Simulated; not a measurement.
# What moves the field gradients of LaGe₂Pt₂?

Cell of run 1: a computed structure from the Materials Project (it need not be an observed phase), atoms as given.

```
La Ge Pt
1.0
     9.84995    0.00000    0.00000
     0.00000    4.45844    0.00000
    -0.14435    0.00000    8.88445
La Ge Pt
4 8 8
Direct
  0.75664 0.74545 0.87168
  0.24336 0.24545 0.62832
  0.75664 0.75455 0.37168
  0.24336 0.25455 0.12832
  0.00051 0.75814 0.12535
  0.62082 0.19666 0.60990
  0.62082 0.30334 0.10990
  0.00051 0.74186 0.62535
  0.37918 0.80334 0.39010
  0.99949 0.25814 0.37465
  0.37918 0.69666 0.89010
  0.99949 0.24186 0.87465
  0.49986 0.68174 0.64080
  0.87695 0.25722 0.12270
  0.49986 0.81826 0.14080
  0.50014 0.18174 0.85920
  0.12305 0.75722 0.37730
  0.12305 0.74278 0.87730
  0.50014 0.31826 0.35920
  0.87695 0.24278 0.62270
```

Sites (sets of like atoms) are named by element and the number of their first atom in this list.

Relaxed positions (PBE, cell held):

```
CELL_PARAMETERS angstrom
9.84995 0.00000 0.00000
0.00000 4.45844 0.00000
-0.14435 0.00000 8.88445
ATOMIC_POSITIONS crystal
La 0.75635 0.74484 0.87134
La 0.24365 0.24484 0.62866
La 0.75635 0.75516 0.37134
La 0.24365 0.25516 0.12866
Ge 0.00016 0.75779 0.12532
Ge 0.62142 0.19430 0.60911
Ge 0.62142 0.30570 0.10911
Ge 0.00016 0.74221 0.62532
Ge 0.37858 0.80570 0.39089
Ge 0.99984 0.25779 0.37468
Ge 0.37858 0.69430 0.89089
Ge 0.99984 0.24221 0.87468
Pt 0.49963 0.68169 0.64051
Pt 0.87523 0.25636 0.12272
Pt 0.49963 0.81831 0.14051
Pt 0.50037 0.18169 0.85949
Pt 0.12477 0.75636 0.37728
Pt 0.12477 0.74364 0.87728
Pt 0.50037 0.31831 0.35949
Pt 0.87523 0.24364 0.62272
```

All runs are DFT with the program (plane waves and PAW, scalar-relativistic unless spin–orbit coupling is named, Γ-centred meshes, Fermi–Dirac smearing where given) in this cell.

Run 1: PBE, atoms as given; 420 eV, 4×8×4 k-points, smearing 0.05 eV.
Run 2: PBE, atoms relaxed; 420 eV, 4×8×4 k-points, smearing 0.05 eV.
Run 3: r2SCAN, at the relaxed atoms; 500 eV, 4×8×4 k-points, smearing 0.05 eV.
Run 4: PBE with spin–orbit coupling, at the relaxed atoms; 420 eV, 4×8×4 k-points, smearing 0.05 eV.
Run 5: LDA, at the relaxed atoms; 420 eV, 4×8×4 k-points, smearing 0.05 eV.

| run | La V_zz (η) | Ge5 V_zz (η) | Ge6 V_zz (η) | Pt13 V_zz (η) | Pt14 V_zz (η) |
| --- | --- | --- | --- | --- | --- |
| 1 | -3.24 (0.62) | -7.29 (0.20) | 3.38 (0.76) | 9.20 (0.22) | 1.93 (0.33) |
| 2 | -3.27 (0.73) | -7.33 (0.18) | 3.07 (0.80) | 9.50 (0.19) | 2.06 (0.57) |
| 3 | -3.44 (0.53) | -8.18 (0.17) | 3.16 (0.78) | 11.51 (0.11) | 2.68 (0.84) |
| 4 | ? | ? | ? | ? | ? |
| 5 | -3.39 (0.71) | -7.22 (0.18) | 3.01 (0.82) | 9.00 (0.23) | 1.88 (0.40) |

V_zz in 10²¹ V/m².

**Question.** Estimate the row of run 4.

**Answer.** La: -3.35 (0.69); Ge5: -7.16 (0.17); Ge6: 3.15 (0.77); Pt13: 8.53 (0.35); Pt14: 1.92 (0.73). It lies nearest to run 5, from whose tensors on these sites it differs by 0.81 at most (largest principal value of the difference, on Pt13). Taken one at a time, the functional (between the two that differ most) moves the tensors on these sites by up to 2.69 (largest principal value of the change, on Pt13), spin–orbit coupling by 1.24 (Pt13), the positions of the atoms (as given or relaxed) by 0.58 (Ge6).

With these PAW files V_zz is typically within 2 to 3 % of all-electron values, but misses above 10 % occur on Pt. In runs 1, 2, 3, 4, 5 there is no gap above 0.1 eV, so the gradients can move by 10 % or more with the k-mesh. The cell isn't the equilibrium one in run 5 (calculated pressure -6 GPa), and the entry's cell may itself be off.

Time and hardware: 5 timed runs behind this (inputs of 20 atoms) took 49 s to 14 min of wall time each (median 93 s), on 4 threads of Intel Xeon 6975P-C (Granite Rapids). Launch command: `dft run input.yaml --threads 4 --pin off --max-ram 8192MiB --backend cpu --events-out ev --progress --plain --runs-dir out`. The hosts were shared, so the times are rough. The program was a development build.
